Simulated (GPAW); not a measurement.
A calculation with GPAW 26.7.0 of ScF3 (ASE script, structure typed inline):

File run.py:

```python
from ase import Atoms
from ase.dft.bandgap import bandgap
from ase.io import write
from ase.units import Bohr, GPa
from gpaw import GPAW, PW
from gpaw.elf import elf_from_dft_calculation

atoms = Atoms(['Sc', 'F', 'F', 'F'],
              cell=[[4.01245, 0.0, 0.0],
                    [0.0, 4.01245, 0.0],
                    [0.0, 0.0, 4.01245]],
              scaled_positions=[[0.0, 0.0, 0.0],
                                [0.0, 0.0, 0.5],
                                [0.0, 0.5, 0.0],
                                [0.5, 0.0, 0.0]],
              pbc=True)

calc = GPAW(mode=PW(800),
            xc='PBE',
            kpts={'size': (7, 7, 7), 'gamma': True},
            occupations={'name': 'fermi-dirac', 'width': 0.05},
            nbands=30,
            convergence={'density': 1e-05, 'energy': 1e-05},
            maxiter=150,
            txt='gpaw.txt')
atoms.calc = calc
energy = atoms.get_potential_energy()
forces = atoms.get_forces()
stress = atoms.get_stress()
calc.write('gs.gpw')
write('result.traj', atoms)
print(f'Energy: {energy:.6f} eV')
print('Forces (eV/A):')
print(forces.round(4))
print('Stress (GPa):', (stress / GPa).round(3))
print('Fermi level:', round(calc.get_fermi_level(), 4), 'eV')
print(f'Gap: {bandgap(calc)[0]:.4f} eV, direct: {bandgap(calc, direct=True)[0]:.4f} eV')

# fields on the real-space grid
write('density.cube', atoms, data=calc.get_pseudo_density() * Bohr**3)
write('potential.cube', atoms, data=calc.get_electrostatic_potential())
write('elf.cube', atoms, data=elf_from_dft_calculation(calc).data)
```

Potentials or basis: GPAW PAW data sets (gpaw-data 1.2.1), pw.

Launch:

```console
$ OMP_NUM_THREADS=1 python run.py
```

Q: Write the same calculation in another form: native input, structure from a POSCAR.

A: As run:

The input run.py:

```python
from ase.io import read
from gpaw import PW
from gpaw.dft import DFT

atoms = read('POSCAR')

dft = DFT(atoms,
          mode=PW(800),
          xc='PBE',
          kpts={'size': (7, 7, 7), 'gamma': True},
          occupations={'name': 'fermi-dirac', 'width': 0.05},
          nbands=30,
          convergence={'density': 1e-05, 'energy': 1e-05},
          maxiter=150,
          txt='gpaw.txt')
print(f'Energy: {dft.calculate_energy():.6f} eV')
print('Forces (eV/A):')
print(dft.calculate_forces().round(4))
print('Stress (eV/A^3):', dft.calculate_stress().round(6))
dft.write_gpw_file('gs.gpw')
```

Contents of POSCAR:

```
ScF3
1.0
    4.0124500000      0.0000000000      0.0000000000
    0.0000000000      4.0124500000      0.0000000000
    0.0000000000      0.0000000000      4.0124500000
Sc F
1 3
Direct
    0.0000000000      0.0000000000      0.0000000000
    0.0000000000      0.0000000000      0.5000000000
    0.0000000000      0.5000000000      0.0000000000
    0.5000000000      0.0000000000      0.0000000000
```

Potentials or basis: GPAW PAW data sets (gpaw-data 1.2.1), pw.

The run is started by

```bash
$ OMP_NUM_THREADS=1 python run.py
```

Both were run:

|  | ASE script, structure typed inline | native input, structure from a POSCAR |
| --- | --- | --- |
| Pressure | 2.2 GPa | 2.2 GPa |
| Band gap on the k mesh | 6.36 eV, indirect (least direct gap 6.86 eV) | 6.36 eV, indirect (least direct gap 6.86 eV) |

Keys that steer only the numerical path or the files written may differ.

Caveat: an odd mesh through Γ misses points on the zone boundary, where band edges often lie.

Of two timed runs behind this (PBE single point; inputs of 4 atoms), the shorter took 40 s of wall time and the longer 42 s, on one thread of Arm Neoverse V1. The hosts were shared with other jobs, which can slow a run.
